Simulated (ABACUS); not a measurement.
K:

```xyz
1
Lattice="4.3104 0.0000 0.0000 0.0000 4.3104 0.0000 0.0000 0.0000 4.3104" Properties=species:S:1:pos:R:3 pbc="T T T"
K     0.0000    0.0000    0.0000
```

This isn't the form of K at room conditions, which is bcc.

- Program: ABACUS 3.10.1
- Task: single point
- Functional: PBE
- Potentials or basis: PseudoDojo NC SR 0.4.1 PBE standard
- Cutoff: 1007 eV
- Density cutoff: 4027 eV
- Basis: plane waves
- k mesh: 6 × 6 × 6
- Occupations: fermi-dirac, width 0.05 eV
- Spin: no spin polarisation

On this cell: pressure 0.0 GPa; band gap on the k mesh none (metal or under the smearing width).

The same run follows on a disturbed copy (cell strained at random at fixed volume):

```
K
1.0
     4.28423    0.06629   -0.06315
     0.06629    4.31050   -0.03863
    -0.06315   -0.03863    4.33904
K
1
Direct
  0.99515 0.00013 0.00268
```

Question: What does the disturbed cell give?

Answer: The energy (extrapolated to zero smearing) moves by -1.8 meV/atom; pressure 0.0 GPa; band gap on the k mesh none (metal or under the smearing width).

Stress tensor (GPa, compression positive):
```
 0.03  0.08 -0.08
 0.08 -0.03 -0.04
-0.08 -0.04 -0.09
```

The energy falls, though the first cell shows no forces: that form is unstable against this distortion, unless noise or another electronic state is at work.

Cost: of two timed runs behind this (PBE single point), the shorter needed 2.1 s of wall time and the longer 9.6 s, on 4 MPI ranks of AMD EPYC 9R45 (Zen 5). Launch command: `OMP_NUM_THREADS=1 mpirun -np 4 abacus > log`. The hosts were shared, so the times are rough.
